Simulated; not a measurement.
## KFeF₃ (Pm-3m)

Computed with an electronic-structure code (plane waves, PAW): r²SCAN+U, U_eff = 3.0 eV (Dudarev form) on Fe d, fully localised double counting, collinear spin, scalar-relativistic, 500 eV, PAW set soft_2 (made for PBE), 5×5×5 mesh, Gaussian smearing of 0.05 eV.

```
K Fe F
1.0
     4.11980    0.00000    0.00000
     0.00000    4.11980    0.00000
     0.00000    0.00000    4.11980
K Fe F
1 1 3
Direct
  0.50000 0.50000 0.50000
  0.00000 0.00000 0.00000
  0.50000 0.00000 0.00000
  0.00000 0.50000 0.00000
  0.00000 0.00000 0.50000
```

The structure is that of a cell as deposited in COD, unrelaxed.

Cell and atoms stay fixed. Atoms count from 1 in the text and from 0 in parts of the program's output.

Two runs on this cell converged from different starts. The ends of their outputs, energies left out (λ are the eigenvalues of a shell's occupation matrix):

Run A:

```
Magnetization: 4.0000 μB (25.0000 up, 21.0000 down)
Absolute magnetization: 4.0131 μB (∫|ρ↑−ρ↓|, with the PAW one-centre terms)
Per-site moments (μB) at R_I (Å): [(-0.00085, 1.20167), (3.50181, 0.84971), (0.05748, 0.84971), (0.04713, 0.84971), (0.05748, 0.84971)]
Fermi energy:    8.054340 eV
--- Stress (GPa, compression-positive) ---
       -0.186140       0.000000      -1.207038
        0.000000       1.808550       0.000000
       -1.207038       0.000000      -0.186140
  P = ⅓ Tr σ = 0.4788 GPa (4.788 kbar)
--- Löwdin populations: 5 sites ---
  site symbol       q [e]    m [muB]
     0      K      8.1728     0.0011
     1     Fe     14.5570     3.7770
     2      F      7.7043     0.0736
     3      F      7.7084     0.0633
     4      F      7.7043     0.0736
--- Occupation matrices: 1 shell (run DFT+U table (all-electron-ortho-atomic); ε = 4.51e-5) ---
  Fe1 d_3D up     Tr n = 4.9878  λ = 0.995 0.995 0.999 0.999 0.999
  Fe1 d_3D dn     Tr n = 1.1980  λ = 0.027 0.029 0.070 0.077 0.996
```

Run B:

```
Magnetization: 4.0000 μB (25.0000 up, 21.0000 down)
Absolute magnetization: 4.0357 μB (∫|ρ↑−ρ↓|, with the PAW one-centre terms)
Per-site moments (μB) at R_I (Å): [(-0.00242, 1.20167), (3.51097, 0.84971), (0.06844, 0.84971), (0.06844, 0.84971), (0.06844, 0.84971)]
Entropy (-TS):   -0.004596 eV (-0.919 meV/atom)
Fermi energy:    8.661171 eV
--- Stress (GPa, compression-positive) ---
       -1.122941       0.000000       0.000000
        0.000000      -1.122941       0.000000
        0.000000       0.000000      -1.122941
  P = ⅓ Tr σ = -1.1229 GPa (-11.229 kbar)
--- Löwdin populations: 5 sites ---
  site symbol       q [e]    m [muB]
     0      K      8.1710     0.0005
     1     Fe     14.5908     3.7403
     2      F      7.6942     0.0857
     3      F      7.6942     0.0857
     4      F      7.6942     0.0857
--- Occupation matrices: 1 shell (run DFT+U table (all-electron-ortho-atomic); ε = 3.93e-3) ---
  Fe1 d_3D up     Tr n = 4.9883  λ = 0.995 0.995 0.999 0.999 0.999
  Fe1 d_3D dn     Tr n = 1.2302  λ = 0.072 0.072 0.362 0.362 0.362
```

**Question.** Which run lies higher in energy, by how much, and why?

**Answer.** Run B, by 230.9 meV/atom. Run B has no gap on the mesh (a metal), yet a whole-number cell moment of 4 μB, as a half-metal would have; run A has 6 d electrons in filled orbitals, 4 of them unpaired, the high-spin filling, a gap of 2.93 eV and a whole-number cell moment of 4 μB, as a collinear insulator must have. Run B kept 48 symmetry operations, run A 8. Run B spreads its shell electrons over partly filled bands where run A fills whole orbitals. With J = 0 the Hubbard energy is (U/2) Σ λ(1 − λ), a penalty on fractional natural occupations. The sums Σ λ(1 − λ) over the cell's shells are 0.21 for run A and 0.84 for run B, which at U/2 = 1.50 eV give 0.31 and 1.26 eV per cell. Of the difference of 1.15 eV per cell, the Hubbard term gives 0.95 eV and all other terms 0.21 eV, so most of it is the Hubbard term. The other terms are taken on each state's own density, so they aren't the result of a run without U.

With one Fe ion in the cell, Fe moments can't oppose each other.

Run B started from atoms, symmetry kept, no search, moments Fe2 4.00 μB. Run A started from atoms, default search, moments Fe2 4.00 μB. At this level the cell was started in 11 ways. Run A holds the lowest state found for this cell, which doesn't make it the ground state. For metallic states the mesh is coarse, so energy differences carry some meV/atom. U wasn't fitted or computed for this material, so the results show what this U gives and needn't match the real solid. Gaps are Kohn–Sham gaps over the k-mesh alone and may be smaller between its points.

Time and hardware: 11 timed runs behind this (inputs of 5 atoms) took 4 to 77 s of wall time each (median 6.2 s), on 4 threads of Intel Xeon Platinum 8488C (Sapphire Rapids). Launch command: `dft run input.yaml --threads 4 --pin off --max-ram 6144MiB --backend cpu --events-out ev --progress --plain --runs-dir out`. The hosts were shared with other jobs. The program was a development build.
